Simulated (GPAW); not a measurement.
# BaHCl (P4/nmm) in GPAW: reference runs

Aim: a first look at BaHCl with PBE, on the cell as given and on a disturbed one.

All numbers are computed with GPAW 26.7.0; they aren't measurements. Logs are shortened: lines on timing, memory, paths and dates and some standing lists are left out, and cuts for length are marked. The log counts tension as positive stress, the text compression.

## (1) The structure

It takes space group P4/nmm (No. 129, tetragonal). The conventional cell has a = 4.408 Å, b = 4.408 Å, c = 7.202 Å, α = 90.00°, β = 90.00°, γ = 90.00°. Ba (site symmetry 4mm) is surrounded by 4 H at 2.69 Å. Cl (site symmetry 4mm) has 5 Ba at 3.13 to 3.27 Å and 4 H at 3.35 Å as nearest neighbours. H (site symmetry -4m2) has 4 Ba at 2.69 Å as nearest neighbours.

## (2) Single point, PBE

run.py

```python
from ase import Atoms
from ase.dft.bandgap import bandgap
from ase.io import write
from ase.units import Bohr, GPa
from gpaw import GPAW, PW
from gpaw.elf import elf_from_dft_calculation

atoms = Atoms(['Ba', 'Ba', 'Cl', 'Cl', 'H', 'H'],
              cell=[[4.408, 0.0, 0.0],
                    [0.0, 4.408, 0.0],
                    [0.0, 0.0, 7.202]],
              scaled_positions=[[0.5, 0.0, 0.785],
                                [0.0, 0.5, 0.215],
                                [0.5, 0.0, 0.35],
                                [0.0, 0.5, 0.65],
                                [0.5, 0.5, 0.0],
                                [0.0, 0.0, 0.0]],
              pbc=True)

calc = GPAW(mode=PW(600),
            xc='PBE',
            kpts={'size': (6, 6, 4), 'gamma': True},
            occupations={'name': 'fermi-dirac', 'width': 0.05},
            nbands=33,
            convergence={'density': 1e-05, 'energy': 1e-05},
            maxiter=150,
            txt='gpaw.txt')
atoms.calc = calc
energy = atoms.get_potential_energy()
forces = atoms.get_forces()
stress = atoms.get_stress()
calc.write('gs.gpw')
write('result.traj', atoms)
print(f'Energy: {energy:.6f} eV')
print('Forces (eV/A):')
print(forces.round(4))
print('Stress (GPa):', (stress / GPa).round(3))
print('Fermi level:', round(calc.get_fermi_level(), 4), 'eV')
print(f'Gap: {bandgap(calc)[0]:.4f} eV, direct: {bandgap(calc, direct=True)[0]:.4f} eV')

# fields on the real-space grid
write('density.cube', atoms, data=calc.get_pseudo_density() * Bohr**3)
write('potential.cube', atoms, data=calc.get_electrostatic_potential())
write('elf.cube', atoms, data=elf_from_dft_calculation(calc).data)
```

Potentials or basis: GPAW PAW data sets (gpaw-data 1.2.1), pw.

The run is started by

```bash
$ OMP_NUM_THREADS=1 python run.py
```

gpaw.txt:

```text
__  _  _
 | _ |_)|_||  |
 |__||  | ||/\| - 26.7.0

Input parameters:
  mode=PW(ecut=600.0),
  convergence={'density': 1e-05, 'energy': 1e-05},
  kpts=MonkhorstPack(size=(6, 6, 4), gamma=True),
  maxiter=150,
  nbands=33,
  occupations=Occupations(name='fermi-dirac', width=0.05),
  xc=XC(name='PBE')

Diagonalizing LCAO Hamiltonian
Converting LCAO to pw mode
    .----------.
   /|          |
  / |          |
 *  |          |
 |  |          |
 |Cl| Ba       |
 |  |          |
 |  |          |
 |  |          |
 |Ba.-Cl-------.
 | /          /
 |/     H    /
 H----------*

Atoms  # Å, Bohr magnetons
|   | symbol |        x |        y |        z |    initial magnetic moments |
|---|--------|----------|----------|----------|-----------------------------|
| 0 |     Ba | 2.204000 | 0.000000 | 5.653570 | ( 0.0000,  0.0000,  0.0000) |
| 1 |     Ba | 0.000000 | 2.204000 | 1.548430 | ( 0.0000,  0.0000,  0.0000) |
| 2 |     Cl | 2.204000 | 0.000000 | 2.520700 | ( 0.0000,  0.0000,  0.0000) |
| 3 |     Cl | 0.000000 | 2.204000 | 4.681300 | ( 0.0000,  0.0000,  0.0000) |
| 4 |      H | 2.204000 | 2.204000 | 0.000000 | ( 0.0000,  0.0000,  0.0000) |
| 5 |      H | 0.000000 | 0.000000 | 0.000000 | ( 0.0000,  0.0000,  0.0000) |

Unit cell  # Å
| periodic |        x |        y |        z |  lengths |    angles |
|----------|----------|----------|----------|----------|-----------|
|      yes | 4.408000 | 0.000000 | 0.000000 | 4.408000 | 90.000000 |
|      yes | 0.000000 | 4.408000 | 0.000000 | 4.408000 | 90.000000 |
|      yes | 0.000000 | 0.000000 | 7.202000 | 7.202000 | 90.000000 |

Number of symmetries: 8
Symmetry operations  # r_c * U_cc + t_c -> r_c
|   | kind |            matrix            |
|---|------|------------------------------|
| 0 |  E   |  1, 0, 0,  0, 1, 0,  0, 0, 1 |
| 1 |  σ   |  1, 0, 0,  0,-1, 0,  0, 0, 1 |
| 2 |  C2  |  0, 1, 0,  1, 0, 0,  0, 0,-1 |
| 3 |  S4  |  0, 1, 0, -1, 0, 0,  0, 0,-1 |
| 4 |  S4  |  0,-1, 0,  1, 0, 0,  0, 0,-1 |
| 5 |  C2  |  0,-1, 0, -1, 0, 0,  0, 0,-1 |
| 6 |  σ   | -1, 0, 0,  0, 1, 0,  0, 0, 1 |
| 7 |  C2  | -1, 0, 0,  0,-1, 0,  0, 0, 1 |

BZ-sampling:
  Number of BZ points: 144
  Number of IBZ points: 30

  Monkhorst-Pack size: [6, 6, 4]
  Monkhorst-Pack shift: [0.08333333333333333, 0.08333333333333333, 0.125]

K-points  # in reciprocal-cell coordinates
|     |                                coordinates |     weight |
|-----|--------------------------------------------|------------|
|   0 | (  0.00000000,   0.00000000,   0.00000000) | 0.00694444 |
|   1 | (  0.00000000,   0.00000000,   0.25000000) | 0.01388889 |
|   2 | (  0.00000000,   0.00000000,   0.50000000) | 0.00694444 |
|   3 | (  0.16666667,   0.00000000,   0.00000000) | 0.02777778 |
|   4 | (  0.16666667,   0.00000000,   0.25000000) | 0.05555556 |
|   5 | (  0.16666667,   0.00000000,   0.50000000) | 0.02777778 |
|   6 | (  0.16666667,   0.16666667,   0.00000000) | 0.02777778 |
|   7 | (  0.16666667,   0.16666667,   0.25000000) | 0.05555556 |
|   8 | (  0.16666667,   0.16666667,   0.50000000) | 0.02777778 |
|   9 | (  0.33333333,   0.00000000,   0.00000000) | 0.02777778 |
| ... |                                            |            |
|  29 | (  0.50000000,   0.50000000,   0.50000000) | 0.00694444 |

Plane wave coefficients: 4694
Cutoff: 600.0 eV

Spin-components: 1 (collinear spins)
Bands:           33
Projectors:      28
Spin-degeneracy: 2
Datatype:        complex128

Parallelization:
  kpt:    1
  domain: 1
  band:   1

Density:
  Valence electrons: 36.0
  Components: 1
  Grid points: [25 25 42]
  Charge: 0.0  # |e|

Potential:
  Grid points: [25 25 42]

species:
  Ba:
    name:    Barium
    Z:       56.0
    valence: 10
    core:    46
    charge:  0.0  # [|e|]
    compensation charges:
      type: gauss
      rc: 0.37  # [Å]
      lmax: 2
    cutoffs:
      filter: 2.06  # [Å]
      core: 2.33  # [Å]
    projectors
    | kind |    occ | energy [eV] | rcut [Å] |
    |------|--------|-------------|----------|
    |   5s |  2.000 |     -33.644 |    1.164 |
    |   6s |  2.000 |      -3.229 |    1.164 |
    |   5p |  6.000 |     -18.744 |    1.164 |
    |    p |        |       0.000 |    1.164 |
    |    d |        |       0.000 |    1.164 |
    |    d |        |      27.211 |    1.164 |

    Using partial waves for Ba as LCAO basis

  Cl:
    name:    Chlorine
    Z:       17.0
    valence: 7
    core:    10
    charge:  0.0  # [|e|]
    compensation charges:
      type: gauss
      rc: 0.25  # [Å]
      lmax: 2
    cutoffs:
      filter: 1.40  # [Å]
      core: 1.49  # [Å]
    projectors
    | kind |    occ | energy [eV] | rcut [Å] |
    |------|--------|-------------|----------|
    |   3s |  2.000 |     -20.689 |    0.794 |
    |   3p |  5.000 |      -8.594 |    0.794 |
    |    s |        |       6.523 |    0.794 |
    |    p |        |      18.617 |    0.794 |
    |    d |        |       0.000 |    0.794 |

    Using partial waves for Cl as LCAO basis

  H:
    name:    Hydrogen
    Z:       1.0
    valence: 1
    core:    0
    charge:  0.0  # [|e|]
    compensation charges:
      type: gauss
      rc: 0.15  # [Å]
      lmax: 2
    cutoffs:
      filter: 0.85  # [Å]
      core: 0.53  # [Å]
    projectors
    | kind |    occ | energy [eV] | rcut [Å] |
    |------|--------|-------------|----------|
    |   1s |  1.000 |      -6.494 |    0.476 |
    |    s |        |      20.717 |    0.476 |
    |    p |        |       0.000 |    0.476 |

    Using partial waves for H as LCAO basis

Reference energy: -467690.564138  # eV

eigensolver:
  PPCG
  Converge bands: occupied
  niter=2

density mixing:
  MSR1-Mixer
  Pratt-step length: 0.05
  Maximum mixing coefficient: 0.75
  Old densities: 10
  SVD Regularization: 0.005
  Good broyden scale: 1.0
  Trust region scale: 1.0
  Backstep threshold: 4.0
  History deletion threshold: 6.0
  Fourier metric: weight=20.0, sigma=0.015

occupation numbers:
  Fermi-Dirac:
    width: 0.0500  # eV

poisson solver:
  ecut: 4800.0  # eV

xc functional:
  name: PBE with 2 nearest neighbor stencil

convergence criteria:
- Maximum integral of absolute [dens]ity change: 1e-05 electrons / valence electron
- Maximum [total energy] change in last 3 cyles: 1e-05 eV / valence electron
- Maximum integral of absolute [eigenst]ate change: 4e-08 eV^2 / valence electron
maximum number of iterations: 150

SCF iterations
|iter     | |      energy | eigst |  dens |
|---------|-|-------------|-------|-------|
|iter:   1| |  -24.999508 | -0.09 |       |
|iter:   2| |  -24.784716 | -2.13 | -1.12 |
|iter:   3| |  -23.603320 | -1.73 | -1.16 |
|iter:   4| |  -23.609334 | -2.83 | -1.68 |
|iter:   5| |  -23.612200 | -3.70 | -2.03 |
|iter:   6| |  -23.615030 | -4.61 | -2.34 |
|iter:   7| |  -23.615086 | -5.99 | -3.24 |
|iter:   8| |  -23.615092c| -7.08 | -3.80 |
|iter:   9| |  -23.615092c| -8.11c| -4.29 |
|iter:  10| |  -23.615092c| -8.03c| -4.90 |
|iter:  11| |  -23.615092c| -8.77c| -5.53c|

Converged in 11 steps
Energy contributions relative to reference atoms: (reference = -467690.564138)

Energy contributions:
  Kinetic:          23.136654
  Coulomb:         -21.704318
  Zero:             -0.041734
  External:          0.000000
  Xc:              -25.005693
  Entropy:          -0.000000
  Spinorbit:         0.000000
  ----------------------------
  Free energy:     -23.615092
  Extrapolated:    -23.615092

dipole moment: (-45.342299, -45.342299, -7.080267)  # |e|*Ang

Fermi level: 5.982
Eigenvalues  # (at kpt = [0.000, 0.000, 0.000])
| band index |      eig [eV] | occ [0-2] |
|------------|---------------|-----------|
|          0 |       -21.754 |     2.000 |
|        ... |               |           |
|         10 |         1.273 |     2.000 |
|         11 |         1.653 |     2.000 |
|         12 |         1.653 |     2.000 |
|         13 |         2.004 |     2.000 |
|         14 |         2.216 |     2.000 |
|         15 |         2.216 |     2.000 |
|         16 |         3.202 |     2.000 |
|         17 |         3.785 |     2.000 |
|         18 |         7.913 |     0.000 |
|         19 |         8.495 |     0.000 |
|         20 |         9.067 |     0.000 |
|         21 |         9.067 |     0.000 |
|         22 |         9.165 |     0.000 |
|         23 |         9.662 |     0.000 |
|         24 |         9.891 |     0.000 |
|         25 |        10.702 |     0.000 |
|        ... |               |           |
|         32 |        15.850 |     0.000 |

Gap: 3.290 eV
Transition (v -> c):
  (s=0, k=2, n=17, [0.00, 0.00, 0.50]) -> (s=0, k=2, n=18, [0.00, 0.00, 0.50])
No difference between direct/indirect transitions

Forces  # eV/Ang
|       x |       y |        z |
|---------|---------|----------|
| 0.00000 | 0.00000 |  0.37690 |  # Ba   0
| 0.00000 | 0.00000 | -0.37690 |  # Ba   1
| 0.00000 | 0.00000 | -0.09356 |  # Cl   2
| 0.00000 | 0.00000 |  0.09356 |  # Cl   3
| 0.00000 | 0.00000 |  0.00000 |  # H    4
| 0.00000 | 0.00000 |  0.00000 |  # H    5

Stress tensor  # eV/Ang^3
|         x |         y |         z |
|-----------|-----------|-----------|
| -0.003314 |  0.000000 |  0.000000 |
|  0.000000 | -0.003314 |  0.000000 |
|  0.000000 |  0.000000 | -0.007631 |

# Writing to gs.gpw (mode='')
```

Wall time 70 s (1 thread of Arm Neoverse V2, shared host); peak memory 0.28 GiB.

Results:

| Item | Value |
| --- | --- |
| Free energy | -23.6151 eV |
| Pressure | 0.8 GPa |
| Largest force | 0.377 eV/Å |
| Band gap on the k mesh | 3.29 eV, direct |

Forces in eV/Å, atoms in the order of the input:
```
Ba   0.000  0.000  0.377
Ba   0.000  0.000 -0.377
Cl   0.000  0.000 -0.094
Cl   0.000  0.000  0.094
H    0.000  0.000  0.000
H    0.000  0.000  0.000
```

Stress tensor (GPa, compression positive):
```
0.53 0.00 0.00
0.00 0.53 0.00
0.00 0.00 1.22
```

Levels at points of the mesh, in eV from the valence-band top:
```
           k point  band 14  band 15  band 16  band 17  band 18  band 19  band 20  band 21  band 22  band 23
(0.00, 0.00, 0.00)    -2.05    -1.84    -1.84    -0.85    -0.27     3.86     4.44     5.02     5.02     5.11
(0.00, 0.00, 0.50)    -2.42    -1.82    -1.82    -0.23     0.00     3.29     4.29     5.29     5.29     6.15
(0.50, 0.00, 0.00)    -2.44    -2.13    -2.13    -0.28    -0.28     4.85     4.85     5.20     5.20     5.58
(0.50, 0.00, 0.50)    -2.45    -2.20    -2.20    -0.08    -0.08     4.96     4.96     5.82     5.82     6.14
(0.50, 0.50, 0.00)    -2.29    -1.92    -1.92    -0.30    -0.30     4.34     4.34     7.08     7.08     7.19
(0.50, 0.50, 0.50)    -2.52    -1.91    -1.91    -0.28    -0.28     5.29     5.29     6.14     6.14     7.37
```

Caveat: spin-orbit coupling is left out, which moves the levels of the heavy elements. A k mesh can miss the band edges.

(Part 1 of 2 ends here.)
